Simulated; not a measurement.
# LaHg: changes ranked by their effect on the pressure

```xyz
2
Lattice="3.8979 0.0000 0.0000 0.0000 3.8979 0.0000 0.0000 0.0000 3.8979" Properties=species:S:1:pos:R:3 pbc="T T T"
La    1.9490    1.9490    1.9490
Hg    0.0000    0.0000    0.0000
```

Atoms are numbered in the order listed.

The cell is the one relaxed in the Materials Project (mp-734), not relaxed further here; entries there can be hypothetical.

These are results of DFT, PBE, all-electron LAPW, scalar-relativistic, not measurements.

Numerical set-up: a Γ-centred 9×9×9 k mesh, Fermi–Dirac smearing of 0.05 eV, basis error target 1 meV/atom, no spin polarisation.

Spin–orbit coupling is off unless a change turns it on.

In this reference run the pressure is 0.8 GPa (positive in compression). Each change below is made alone, on the same k mesh, with fractional coordinates held unless an atom is moved; x, y and z are the Cartesian axes.

Order the changes by the shift of the pressure, most negative first.
A. volume scaled by 0.975
B. no relativity
C. functional pbesol
D. spin-orbit coupling on
E. functional lda
F. equal xy, yz and zx engineering shear strains of +2 %

E (-5.0 GPa), C (-3.1 GPa), D (-0.5 GPa), F (+0.1 GPa), A (+1.4 GPa), B (+6.1 GPa).

Cost: 7 timed runs behind this (inputs of 2 atoms) needed 10 s to 3.3 min of wall time each (median 24 s), on one thread of Arm Neoverse V2 (where recorded). Some hosts were shared, and the program was a development build.
